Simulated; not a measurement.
**Deforming HgPt**

```
CELL_PARAMETERS angstrom
2.97100 0.00000 0.00000
0.00000 2.97100 0.00000
0.00000 0.00000 3.82500
ATOMIC_POSITIONS crystal
Hg 0.00000 0.00000 0.00000
Pt 0.50000 0.50000 0.50000
```

Atoms are numbered in the order listed.

The cell comes from COD entry 1523215, which wasn't checked; take it as a given geometry.

No spin–orbit coupling, which matters for the heavy atoms here.

Level of theory: DFT, PBE, all-electron LAPW, scalar-relativistic.

Settings: a Γ-centred 12×12×10 k mesh, Fermi–Dirac smearing of 0.03 eV, basis error target 0.5 meV/atom, no spin polarisation.

The unchanged cell is at 11.91 GPa, so energy changes include a term −P ΔV where the volume moves.

In a metal, stresses and small energies carry noise from the k mesh.

x, y and z are the Cartesian axes of the cell as listed; fractional coordinates follow a strain, and an engineering shear is twice the off-diagonal strain component.

Question: One change gave: energy change +13 meV/atom; stress change (xx, yy, zz, yz, xz, xy) 0.71, 0.71, 1.30, -1.99, -1.99, -0.96 GPa, compression positive. Which change was it?
A. equal xy, yz and zx engineering shear strains of +4 %
B. equal xy, yz and zx engineering shear strains of -2 %
C. atom 2 (Pt) moved by (0.1200, 0.0000, 0.0000) Å

Answer: A. For equal xy, yz and zx engineering shear strains of -2 %: energy change +5 meV/atom; stress change (xx, yy, zz, yz, xz, xy) 0.16, 0.16, 0.48, 1.53, 1.53, 1.03 GPa, compression positive. For atom 2 (Pt) moved by (0.1200, 0.0000, 0.0000) Å: energy change +17 meV/atom; stress change (xx, yy, zz, yz, xz, xy) 0.04, 0.92, 1.40, 0.00, 0.00, 0.00 GPa, compression positive; change of the force on Pt2 (-0.566, 0.000, 0.000) eV/Å.

Question: What force constant does this one finite step give for Pt2 along its displacement (all its periodic images move with it)?

Answer: k = −ΔF·u/|u|² = 4.71 eV/Å², so the force pulls the atom back.

Time and hardware: 4 timed runs behind this (inputs of 2 atoms) took 2 to 5.9 min of wall time each, on one thread of Arm Neoverse V1 (where recorded). Launch command: `dft run input.yaml --threads 1 --pin off --max-ram 2048MiB --backend cpu --events-out ev --progress --plain --runs-dir out`. Some hosts were shared, and the program was a development build.
